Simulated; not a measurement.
# HoSi2Ir2 (I4/mmm): further runs, part 2 of 2

### Step 3. Band structure, LDA, non-collinear spin, ferromagnetic start, spin-orbit coupling

The input, input.yaml:

```yaml
crystal:
  lattice:
    - [-2.021, 2.021, 4.8535]
    - [2.021, -2.021, 4.8535]
    - [2.021, 2.021, -4.8535]
  atoms:
    - { symbol: Ir, position: [0.25, 0.75, 0.5], spin: 0.6, spin_axis: [0.0, 0.0, 0.6] }
    - { symbol: Ir, position: [0.75, 0.25, 0.5], spin: 0.6, spin_axis: [0.0, 0.0, 0.6] }
    - { symbol: Ho, position: [0.0, 0.0, 0.0], spin: 4.0, spin_axis: [0.0, 0.0, 4.0] }
    - { symbol: Si, position: [0.625, 0.625, 0.0] }
    - { symbol: Si, position: [0.375, 0.375, 0.0] }
hamiltonian:
  xc: lda
  pseudopotentials: { kind: paw_fr }
magnetization:
  noncollinear: true
  spin_orbit: true
kpoints:
  mp_grid: { grid: [7, 7, 7] }
  band_path:
    path:
      - [[0.0, 0.0, 0.0], [0.0, 0.0, 0.5], [-0.0866947031, 0.0866947031, 0.5], [-0.2933473515, 0.2933473515, 0.2933473515], [0.0, 0.0, 0.0], [0.5, 0.5, -0.5], [0.2933473515, 0.7066526485, -0.2933473515], [0.0, 0.5, 0.0], [0.25, 0.25, 0.25], [0.5, 0.5, -0.0866947031], [0.5, 0.5, -0.5]]
      - [[0.0, 0.0, 0.5], [0.25, 0.25, 0.25]]
    npoints: 14
scf:
  occupations: { method: fermi_dirac, width: 0.05 }
  n_extra_bands: 12
output:
  forces: true
  stress: true
  eigenvalues: true
  fatbands: true
  write_density: true
  write_potential: true
  elf: true
  volumetric_format: npy
```

Potentials or basis: built-in PAW.

On the command line:

```console
$ dft run input.yaml --threads 2 --pin off --max-ram 5632MiB --backend cpu --events-out ev --progress --plain --runs-dir out
```

What it wrote:

```text
Warning: output.stress: scf.convergence.dr2_threshold = 1e-7 eV (the SCF's general default) is looser than the 5e-10 eV advised for a printed stress (1e-10 eV for each atom of the cell: 5). What an SCF threshold leaves in a stress goes as its square root, and in the free energy as the threshold itself, and one threshold admits the most on a small cell: of the crystals measured, under no hybrid functional and no lock of the moments, on runs that ended without the residual-converged pass, on stresses that held no estimate of that error, the worst erred by over 100 MPa in a component at 1e-7 eV an atom and by under 5 at 1e-10. Set scf.convergence.dr2_threshold to 5e-10 eV or tighter. The threshold is an SCF's pass mark: one that does not reach it within its budget of iterations ends unconverged, or closes short of it on a stop that the run arms, and scf.convergence.dr2_threshold's page says what that costs each kind of run
Warning: RAYON_NUM_THREADS=2 ignored (pool sized by the plan → 2); use --threads N
Ho: projections on atomic orbitals take those of the free atom [Kr 4d10] 4f11 5s2 5p6 5d0 6s2, of charge +0.00 (hamiltonian.pseudopotentials.projection_atoms); the dataset's partial waves leave at most 4.4e-4 of an orbital's norm unspanned inside its sphere
scf.n_extra_bands = 12 over 63 filled bands (N_el = 63.0): the run solves 75 bands
Engine: dft, x86_64-unknown-linux-gnu
Pseudopotentials: kind: paw_fr
Pseudopotential: Ir, paw_fr, valence charge 17, recommended cutoff 420 eV (normal), Ir.paw#standard-fr
Pseudopotential: Ho, paw_fr, valence charge 21, recommended cutoff 420 eV (normal), Ho.paw#standard-fr
Pseudopotential: Si, paw_fr, valence charge 4, recommended cutoff 420 eV (normal), Si.paw#standard-fr
Functional definition: SPW92
  exchange = slater_x
  correlation = pw_c
Crystal: 5 atoms, lattice volume = 79.295 Å³
Basis set: ecut = 420 eV, 1573 PW (Γ)
Bands: 75, of which v1, the nominal top of the filled ones, is band 63 counted from 1 (62 counted from 0)
Symmetry: 8 space group operations + 8 with time reversal
Magnetic group: BNS 139.537 (UNI 1197), of the structure as read, at distance tolerance 4.3e-5 Å
k-points: 40 of 343 (time reversal used)
Projection manifold: j_resolved (fully-relativistic pseudo-atomic orbitals)
Non-local potential: Ir, projectors of the file, l = 0: 3, l = 1: 4, l = 2: 4, l = 3: 2
Non-local potential: Ho, projectors of the file, l = 0: 3, l = 1: 4, l = 2: 4, l = 3: 6
Non-local potential: Si, projectors of the file, l = 0: 2, l = 1: 4, l = 2: 4
PAW form: soft (Blöchl's): semilocal exchange-correlation on the pseudo side does not see the compensation charge
PAW frozen core: Ir, regenerated for the run's functional, and the local potential with it (the file was generated under x = pbe(κ = 0.804, μ = 0.2195149727645171), c = pbe(β = 0.06672455060314922))
PAW frozen core: Ho, regenerated for the run's functional, and the local potential with it (the file was generated under x = pbe(κ = 0.804, μ = 0.2195149727645171), c = pbe(β = 0.06672455060314922))
PAW frozen core: Si, regenerated for the run's functional, and the local potential with it (the file was generated under x = pbe(κ = 0.804, μ = 0.2195149727645171), c = pbe(β = 0.06672455060314922))
PAW one-centre angular grid: Ir, 590 points (default); XC on 64 Gauss nodes
PAW one-centre angular grid: Ho, 590 points (default); XC on 64 Gauss nodes
PAW one-centre angular grid: Si, 110 points (default); XC on 64 Gauss nodes
Initial density: superposition of atomic densities (chi_scale 0.1, normalization cell, long waves kept (reshape's long-wave potential 0.00 eV rms))
Starting moments: Σ|m| = 5.2 μB on 3 of 5 sites
Initial wavefunctions: pseudopotential atomic-orbital guess
Functional: x = slater, c = lda
[... 43 lines left out ...]
  site 2: m = (+0.0000, +0.0000, +3.4383) μB, |m| = 3.4383 μB  (R = 1.28 Å)
  site 3: m = (-0.0000, -0.0000, -0.0031) μB, |m| = 0.0031 μB  (R = 0.97 Å)
  site 4: m = (-0.0000, +0.0000, -0.0031) μB, |m| = 0.0031 μB  (R = 0.97 Å)
Free energy (F): -35722.855236 eV
Harris-Foulkes:  -35722.855236 eV  (|F-HF|=3.17e-8)
Internal energy: -35722.799369 eV  (E = F + TS)
E sigma→0 (E₀):  -35722.827302 eV
Entropy (-TS):   -0.055866 eV (-11.173 meV/atom)
Fermi energy:    17.768715 eV
--- Per-component energies (eV) ---
  E_band       = -239.990893
  E_kinetic    = 1714.897917
  E_local      = -6950.201336  (includes V_loc(G=0)·N_el)
  E_nonlocal   = 829.015976
  E_hartree    = 2893.178012
  E_xc         = -843.122280
  E_vxc        = -927.163428  (∫ρ·V_xc dr)
  E_paw        = -25723.803929  (= ΣΔE_a)
  E_vpaw       = -692.886610  (= ΣTr[D̂ρ^β])
  E_aug_tail   = 0.000171  (compensation charges beyond the density's cutoff)
  E_ewald      = -7645.500565
  E_core_change = 2.736665  (= ΣΔE_core)
  E_smearing   = -0.055866  (= −TS)
  E_closure    = 0.000000  (closes the sum)
  Σ components = -35722.855236   (vs F -35722.855236, Δ=0.00e0)
--- Forces (eV/Å), atoms counted from 1 ---
  atom   1  Ir     0.00000000     0.00000000     0.00000000
  atom   2  Ir    -0.00000000     0.00000000     0.00000000
  atom   3  Ho    -0.00000000     0.00000000     0.00000000
  atom   4  Si     0.00000000    -0.00000000    -0.82134072
  atom   5  Si     0.00000000     0.00000000     0.82134072
  max |Σ_I F_I| component: 2.84e-17 eV/Å
--- Stress (GPa, compression-positive) ---
       -0.656197       0.000000       0.000000
        0.000000      -0.656197      -0.000000
        0.000000      -0.000000       3.322749
  P = ⅓ Tr σ = 0.6701 GPa (6.701 kbar)
--- Band table (eV; the first three rows and the last of 40) ---
  k-point 0: bands = ["-74.7077", "-74.7050", "-74.6854", "-74.6827", "-41.7211", "-41.7199", "-41.6485", "-41.6473", "-30.0979", "-28.7167", "-28.2995", "-28.2965", "-28.0078", "-28.0059", "-27.9973", "-27.9942", "-27.9562", "-27.9543", "-8.6246", "-8.1861", "-3.6459", "-3.3754", "-2.9978", "-2.6983", "5.6109", "5.6250", "8.7659", "8.7697", "10.4363", "10.4524", "11.7538", "11.7579", "12.0070", "12.0363", "12.2214", "12.2488", "14.2931", "14.4078", "14.5472", "14.5482", "14.5496", "14.6760", "14.6762", "14.6799", "14.7927", "15.0051", "15.1112", "15.1209", "15.4000", "15.6312", "15.7958", "15.8080", "15.8157", "16.1031", "16.1241", "16.7227", "16.7456", "16.7584", "16.8249", "17.2437", "17.3502", "17.4124", "17.4856", "17.5953", "17.7740", "17.9600", "18.0407", "18.1387", "18.2158", "18.2396", "20.4723", "20.5574", "20.5834", "20.7075", "21.0774"]
  k-point 1: bands = ["-74.7056", "-74.7029", "-74.6875", "-74.6848", "-41.7144", "-41.7132", "-41.6555", "-41.6543", "-30.0969", "-28.7160", "-28.2742", "-28.2712", "-28.0330", "-28.0300", "-28.0018", "-28.0000", "-27.9552", "-27.9537", "-8.6330", "-8.1923", "-3.6746", "-3.3863", "-3.0033", "-2.7320", "6.0466", "6.0659", "8.9647", "8.9681", "10.7365", "10.7546", "11.6058", "11.6227", "12.2065", "12.2222", "12.4219", "12.4499", "13.4178", "13.4502", "13.6996", "13.7430", "14.6551", "14.6656", "14.7010", "14.9093", "14.9910", "15.0374", "15.2623", "15.2776", "15.4626", "15.6070", "15.6150", "15.6179", "15.7062", "15.8271", "15.9562", "16.1623", "16.1737", "16.4594", "16.5095", "17.1980", "17.2367", "17.3136", "17.5175", "17.6022", "17.8174", "17.9710", "18.0678", "18.1365", "18.5468", "18.5759", "18.9135", "19.0726", "21.3111", "21.4530", "21.6916"]
  k-point 2: bands = ["-74.7009", "-74.6981", "-74.6922", "-74.6895", "-41.6994", "-41.6983", "-41.6712", "-41.6700", "-30.0947", "-28.7146", "-28.2296", "-28.2269", "-28.1225", "-28.1186", "-27.9747", "-27.9732", "-27.9429", "-27.9419", "-8.6509", "-8.2056", "-3.7317", "-3.4076", "-3.0135", "-2.7978", "7.0668", "7.0902", "9.3698", "9.3727", "10.4726", "10.4865", "11.7384", "11.7516", "12.1537", "12.1793", "12.8105", "12.8119", "13.0880", "13.0931", "13.1739", "13.1854", "14.4022", "14.4320", "14.6158", "14.6882", "14.7430", "14.7877", "14.9210", "15.0031", "15.2189", "15.2247", "15.4212", "15.4786", "15.6374", "15.6956", "15.7409", "15.9898", "15.9942", "16.0998", "16.1148", "16.9055", "16.9403", "17.3415", "17.5041", "17.5995", "17.7857", "17.9586", "18.1382", "18.1595", "18.4937", "18.5754", "18.8601", "18.8601", "21.6038", "21.7498", "22.1307"]
  k-point 39: bands = ["-74.7066", "-74.7039", "-74.6865", "-74.6838", "-41.7175", "-41.7163", "-41.6522", "-41.6510", "-30.0994", "-28.7236", "-28.2854", "-28.2821", "-28.0132", "-28.0102", "-28.0052", "-28.0033", "-27.9560", "-27.9489", "-8.6303", "-8.1939", "-3.6561", "-3.4052", "-3.0364", "-2.7094", "6.9339", "6.9637", "7.4854", "7.4974", "10.8053", "10.8327", "11.8307", "11.8405", "12.0036", "12.0150", "12.3060", "12.3184", "13.1813", "13.2289", "13.4886", "13.5233", "14.0146", "14.0635", "14.4865", "14.5830", "14.7807", "14.8350", "14.8674", "14.9560", "15.2548", "15.4122", "15.6610", "15.8975", "15.9643", "16.3279", "16.3857", "16.5960", "16.7362", "17.3010", "17.4390", "17.5104", "17.7809", "17.9655", "18.0592", "18.1193", "18.3619", "18.4961", "18.4980", "18.6553", "19.9759", "20.1234", "20.5040", "20.7120", "20.8082", "21.0023", "21.3880"]
```

Wall time 2.7 min (2 threads of AMD EPYC 9R14 (Zen 4), shared host); peak memory 1.4 GiB.

What came out:

- Free energy: -35722.8552 eV
- Pressure: 0.7 GPa
- Band gap on the k mesh: none (metal or under the smearing width)
- Net moment: 3.44 μB per cell
- Absolute moment: 3.51 μB per cell

Levels at the corners of the path, in eV from the Fermi level:
| point | band 60 | band 61 | band 62 | band 63 | band 64 | band 65 | band 66 | band 67 | band 68 | band 69 |
| --- | --- | --- | --- | --- | --- | --- | --- | --- | --- | --- |
| Γ | -0.53 | -0.42 | -0.36 | -0.28 | -0.17 | 0.01 | 0.19 | 0.27 | 0.37 | 0.45 |
| X | -1.44 | -1.36 | -0.43 | -0.36 | -0.19 | -0.05 | 0.17 | 0.35 | 0.38 | 0.91 |
| Y | -0.63 | -0.56 | -0.43 | -0.34 | -0.13 | -0.04 | 0.17 | 0.37 | 0.38 | 0.89 |
| S | -0.29 | -0.10 | 0.01 | 0.17 | 0.19 | 0.27 | 0.38 | 0.46 | 0.69 | 1.17 |
| Γ | -0.53 | -0.42 | -0.36 | -0.28 | -0.17 | 0.01 | 0.19 | 0.27 | 0.37 | 0.45 |
| Z | -0.15 | -0.06 | 0.02 | 0.20 | 0.25 | 0.30 | 0.43 | 0.44 | 0.53 | 1.96 |
| S1 | -0.29 | -0.10 | 0.01 | 0.17 | 0.19 | 0.27 | 0.38 | 0.46 | 0.69 | 1.17 |
| N | -0.45 | -0.32 | -0.18 | 0.00 | 0.17 | 0.18 | 0.27 | 0.32 | 0.40 | 2.22 |
| P | -1.57 | -1.49 | -0.43 | -0.36 | -0.19 | -0.05 | 0.18 | 0.35 | 0.38 | 0.98 |
| Y1 | -0.63 | -0.56 | -0.43 | -0.34 | -0.13 | -0.04 | 0.17 | 0.37 | 0.38 | 0.89 |
| Z | -0.15 | -0.06 | 0.02 | 0.20 | 0.25 | 0.30 | 0.43 | 0.44 | 0.53 | 1.96 |
| X | -1.44 | -1.36 | -0.43 | -0.36 | -0.19 | -0.05 | 0.17 | 0.35 | 0.38 | 0.91 |
| P | -1.57 | -1.49 | -0.43 | -0.36 | -0.19 | -0.05 | 0.18 | 0.35 | 0.38 | 0.98 |

Moments on the atoms (μB; x, y, z):
```
Ir  0.00 0.00 0.00
Ir  0.00 0.00 0.00
Ho  0.00 0.00 3.32
Si  0.00 0.00 0.00
Si  0.00 0.00 0.00
```

Caveat: the magnetic or orbital state may not be the lowest; without U or exact exchange the f levels are misplaced, which can close gaps and shift moments and volumes; the PAW data sets come from PBE, with cores solved anew for the run's functional, which leaves a small shift of forces and pressure; the thresholds are loose for stress. The state reached can hang on the start; a lower one may exist.
